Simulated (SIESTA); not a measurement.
Write the native input for SIESTA 5.4.2 that does the following.

* Task: band structure
* Functional: PBE
* Potentials or basis: PseudoDojo 0.4 standard (PBE files)
* Basis: DZ (energy shift 0.003 Ry; two zetas on semicore shells)
* Grid cutoff: 500 Ry
* Energy shift: 0.003 Ry
* k mesh: 8 × 8 × 8
* Occupations: fermi-dirac, width 0.05 eV
* Spin: no spin polarisation

AlAs:

```
CELL_PARAMETERS angstrom
0.00000 2.83040 2.83040
2.83040 0.00000 2.83040
2.83040 2.83040 0.00000
ATOMIC_POSITIONS crystal
As 0.75000 0.75000 0.75000
Al 0.00000 0.00000 0.00000
```

These files were run (other wordings do the same):

AlAs.fdf

```
SystemName                      AlAs
SystemLabel                     AlAs
NumberOfSpecies                 2
NumberOfAtoms                   2
%block ChemicalSpeciesLabel
  1  33 As
  2  13 Al
%endblock ChemicalSpeciesLabel

LatticeConstant                 1.0 Ang
%block LatticeVectors
     0.0000000000     2.8304000000     2.8304000000
     2.8304000000     0.0000000000     2.8304000000
     2.8304000000     2.8304000000     0.0000000000
%endblock LatticeVectors
AtomicCoordinatesFormat         Fractional
%block AtomicCoordinatesAndAtomicSpecies
     0.7500000000     0.7500000000     0.7500000000  1  As
     0.0000000000     0.0000000000     0.0000000000  2  Al
%endblock AtomicCoordinatesAndAtomicSpecies

%block kgrid.MonkhorstPack
    8   0   0  0.0
    0   8   0  0.0
    0   0   8  0.0
%endblock kgrid.MonkhorstPack
XC.Functional                   GGA
XC.Authors                      PBE
PAO.BasisSize                   DZ
PAO.EnergyShift                 0.003 Ry
Mesh.Cutoff                     500 Ry
OccupationFunction              FD
ElectronicTemperature           0.05 eV
MaxSCFIterations                120
SCF.MustConverge                false
SCF.Mixer.Method                Pulay
SCF.Mixer.Weight                0.25
SCF.Mixer.History               8
SCF.DM.Tolerance                5.0e-05
SCF.H.Tolerance                 1.0e-03 eV
WriteForces                     true
Charge.Mulliken                 end
BandLinesScale                  ReciprocalLatticeVectors
%block BandLines
    1    0.000000   0.000000   0.000000  \Gamma
   12    0.500000   0.000000   0.500000  X
    6    0.500000   0.250000   0.750000  W
    4    0.375000   0.375000   0.750000  K
   13    0.000000   0.000000   0.000000  \Gamma
   11    0.500000   0.500000   0.500000  L
    8    0.625000   0.250000   0.625000  U
    4    0.500000   0.250000   0.750000  W
    9    0.500000   0.500000   0.500000  L
    8    0.375000   0.375000   0.750000  K
    1    0.625000   0.250000   0.625000  U
    4    0.500000   0.000000   0.500000  X
%endblock BandLines
%block PAO.Basis
  As 3
  n=4 0 2
    5.512 0.000
  n=4 1 2
    7.356 0.000
  n=3 2 2
    2.890 0.000
%endblock PAO.Basis
```

Potentials or basis: PseudoDojo 0.4 standard (PBE files), DZ (energy shift 0.003 Ry; two zetas on semicore shells).

Launch:

```console
$ siesta < AlAs.fdf > AlAs.out 2>&1
```

It gave:

- Pressure: 5.2 GPa
- Band gap on the k mesh: 1.58 eV, indirect (least direct gap 1.95 eV)
- Band gap along the path: 1.58 eV, indirect (least direct gap 1.95 eV)

Caveat: the basis has no polarisation orbitals; the basis of atomic orbitals isn't converged, which shifts pressures, moduli and gaps.

Wall time 12 s on 1 thread of AMD EPYC 9R45 96-Core Processor (Zen 5), with other jobs on the host, peak memory 0.23 GiB.
